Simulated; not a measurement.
**K₂Se: strain and displacement**

```
CELL_PARAMETERS angstrom
0.00000 3.83800 3.83800
3.83800 0.00000 3.83800
3.83800 3.83800 0.00000
ATOMIC_POSITIONS crystal
K 0.25000 0.25000 0.25000
K 0.75000 0.75000 0.75000
Se 0.00000 0.00000 0.00000
```

Atom numbers follow the list: K1, K2, Se3.

The cell is COD entry 1011376, as deposited and not checked against the literature; nothing was relaxed.

Level of theory: DFT, LDA, all-electron PAW with datasets made for the crystal, scalar-relativistic.

Settings: a Γ-centred 6×6×6 k mesh, Fermi–Dirac smearing of 0.03 eV, cutoff 200 eV (chosen by the program for this cell), no spin polarisation.

The unchanged cell is at -1.49 GPa.

Semilocal functionals give too small gaps.

x, y and z are the Cartesian axes of the cell as listed; fractional coordinates follow a strain, and an engineering shear is twice the off-diagonal strain component.

Vzz stands for the principal value of largest size of the field-gradient tensor, whatever its axis.

Task: With this change (equal xy, yz and zx engineering shear strains of -2 %), what becomes of the energy and stress and forces and field gradients and gap?

Result: Energy change +1 meV/atom; stress change (xx, yy, zz, yz, xz, xy) 0.02, 0.02, 0.02, 0.20, 0.20, 0.20 GPa, compression positive; change of the force on K2 (-0.022, -0.022, -0.022) eV/Å; Vzz in 10²¹ V/m²: K1 0 → -0.26 (η = 0.00), Se3 0 → -1.33 (η = 0.00); gap on the k mesh 1.90 → 1.88 eV.

Task: With this change (equal xy, yz and zx engineering shear strains of -1 %), what becomes of the energy and stress and field gradients and gap?

Result: Energy change under 1 meV/atom; stress change (xx, yy, zz, yz, xz, xy) 0.01, 0.01, 0.01, 0.09, 0.09, 0.09 GPa, compression positive; Vzz in 10²¹ V/m²: K1 0 → -0.13 (η = 0.00), Se3 0 → -0.65 (η = 0.00); gap on the k mesh 1.90 → 1.89 eV.

Task: With this change (equal xy, yz and zx engineering shear strains of +1 %), what becomes of the energy and stress and field gradients and gap?

Result: Energy change under 1 meV/atom; stress change (xx, yy, zz, yz, xz, xy) 0.01, 0.01, 0.01, -0.09, -0.09, -0.09 GPa, compression positive; Vzz in 10²¹ V/m²: K1 0 → 0.12 (η = 0.00), Se3 0 → 0.63 (η = 0.00); gap on the k mesh 1.90 → 1.89 eV.

Task: With this change (equal xy, yz and zx engineering shear strains of +2 %), what becomes of the energy and stress and forces and field gradients and gap?

Result: Energy change +1 meV/atom; stress change (xx, yy, zz, yz, xz, xy) 0.02, 0.02, 0.02, -0.17, -0.17, -0.17 GPa, compression positive; change of the force on K1 (-0.015, -0.015, -0.015) eV/Å; Vzz in 10²¹ V/m²: K1 0 → 0.24 (η = 0.00), Se3 0 → 1.24 (η = 0.00); gap on the k mesh 1.90 → 1.88 eV.

Timing: 5 timed runs behind this (inputs of 3 atoms) needed 7.5 to 9.6 s of wall time each (median 8 s), on one thread of Arm Neoverse V1 or Arm Neoverse V2. Launch command: `dft run input.yaml --threads 1 --pin off --max-ram 4096MiB --backend cpu --events-out ev --progress --plain --runs-dir out`. The hosts were shared, and the program was a development build.
